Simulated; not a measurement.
A plane-wave DFT run (scalar-relativistic PAW potentials unless the input names others): input and command.

```yaml
crystal:
  lattice:
    - [2.7796730121, 0.0, 0.0]
    - [-1.389836506, 2.3128647979, 0.0]
    - [0.0, 0.0, 4.7068056347]
  atoms:
    - { symbol: Pt, position: [0.6666666667, 0.3333333333, 0.75] }
    - { symbol: Pt, position: [0.3333333333, 0.6666666667, 0.25] }
basis:
  ecutwfc: 420
kpoints:
  mp_grid: { grid: [24, 24, 14] }
hamiltonian:
  xc: pbesol
scf:
  occupations: { method: gaussian, width: 0.15 }
  max_iter: 60
output:
  forces: true
  eigenvalues: true
  stress: true
accuracy: [1, 2]
```

```bash
dft run input.yaml --threads 1 --pin off --max-ram 2560MiB --backend cpu --events-out ev --progress --plain --runs-dir out
```

**Question.** What is wrong with this input?

**Answer.** The program refuses it, because of a value of the wrong type (accuracy: not typed → [1, 2]). Without that key it is accepted.

Abridged log:
```
Error: YAML parse error: error: line 22 column 11: expected string scalar
  --> <input>:22:11
   |
20 |   eigenvalues: true
21 |   stress: true
22 | accuracy: [1, 2]
   |           ^ expected string scalar
```